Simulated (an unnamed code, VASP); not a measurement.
One calculation of CaF2, two programs

File INCAR:

```
SYSTEM = CaF2
PREC = Accurate ; ENCUT = 520
EDIFF = 1E-6 ; ISMEAR = 0
SIGMA = 0.05 ; LREAL = .FALSE.
LASPH = .TRUE. ; NELM = 100
ALGO = Normal ; ISIF = 2
LWAVE = .FALSE. ; LCHARG = .FALSE.
GGA = PE ; NBANDS = 19
```

File KPOINTS:

```
Automatic mesh
0
G
  6 6 8
  0 0 0
```

Contents of POSCAR:

```
CaF2
1.0
    3.7495730000      0.0000000000      0.0000000000
    0.0000000000      3.7495730000      0.0000000000
    0.0000000000      0.0000000000      3.0228940000
Ca F
1 2
Direct
    0.0000000000      0.0000000000      0.5000000000
    0.0200022776      0.5000000000      0.0000000000
    0.5200022776      0.0000000000      0.0000000000
```

Input for the unnamed code:

```yaml
crystal:
  lattice:
    - [3.749573, 0.0, 0.0]
    - [0.0, 3.749573, 0.0]
    - [0.0, 0.0, 3.022894]
  atoms:
    - { symbol: Ca, position: [0.0, 0.0, 0.5] }
    - { symbol: F, position: [0.0200022776, 0.5, 0.0] }
    - { symbol: F, position: [0.5200022776, 0.0, 0.0] }
basis:
  ecutwfc: 420
kpoints:
  mp_grid: { grid: [6, 6, 8] }
hamiltonian:
  xc: pbe
scf:
  occupations: { method: gaussian, width: 0.05 }
output:
  forces: true
  stress: true
  eigenvalues: true
```

Change from the starting cell: all F atoms moved +0.075 Å, as atom 2 along Cartesian [1 0 0].

Alike in both runs: task single point; functional PBE; k mesh 6 × 6 × 8; occupations gaussian, width 0.05 eV; no spin polarisation.

|  | VASP | unnamed code |
| --- | --- | --- |
| version | VASP 6.6.1 | unnamed code |
| potentials or method | VASP PAW PBE potentials, release 64 (Ca_sv, F) | scalar-relativistic, plane waves, PAW |
| plane-wave cutoff (eV) | 520 | 420 |
| valence electrons in the cell | 24 | 24 |

```csv
,VASP,unnamed code,unnamed code less VASP
gap on the k mesh at the Fermi level (eV),5.17,5.18,+0.012
least direct gap on the mesh (eV),5.76,5.77,+0.011
pressure (GPa),0.2,0.0,-0.20
largest component of the traceless stress (GPa),0.23,0.22,-0.015
rms of the force components (eV/Å),0.083,0.075,-0.0074
```

Atom by atom the forces differ by 0.008 eV/Å (rms over components).

A k mesh can miss the band edges.
